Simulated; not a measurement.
**MgAu: how the free axis answers a strain**

MgAu, Pm-3m, a = 3.272 Å. The structure is a COD entry; whether it is the stable form wasn't checked. The program: r2SCAN, PAW, 500 eV, Γ-centred 16×16×16 mesh on 2 atoms, Gaussian smearing 0.10 eV; no spin polarisation. Series: biaxial strain in the a-b plane, c and atoms relaxed; x is the strain in per cent. y is the change of c in per cent of 3.272 Å.

```tsv
x (%)	y (%)
-3.0	?
-2.0	3.35
-1.0	1.61
0.0	0.00
1.0	-1.55
2.0	-2.87
3.0	-4.03
```

Problem. Fit y = c1 x + c2 x² to the other rows, say what c1 measures, and predict the missing y.

Solution. Least squares on the rows shown. y = −1.551 x + 0.06602 x². With no stress along c, c1 = −2C12/C11 = -1.551. At −2 the volume would not change at all; a value this near to it means that the crystal resists a change of volume much more than one of shape. At x = -3.0 the fit asked for gives 5.25 %. The run gave 4.71 %, so the fit is 0.54 % too high, 6.2 % of the span of the series, against an rms of 0.04 % on the fitted rows. The row lies outside the fitted range. With a term in x³ added, a fit to the same known rows predicts 5.07 %, which recovers part of the miss; the known rows don't hold the rest.

Spin–orbit coupling is left out, which can shift energies with elements as heavy as these.

Cost: 7 runs of about 12 core-minutes in all, on Arm Neoverse V2 (shared hosts).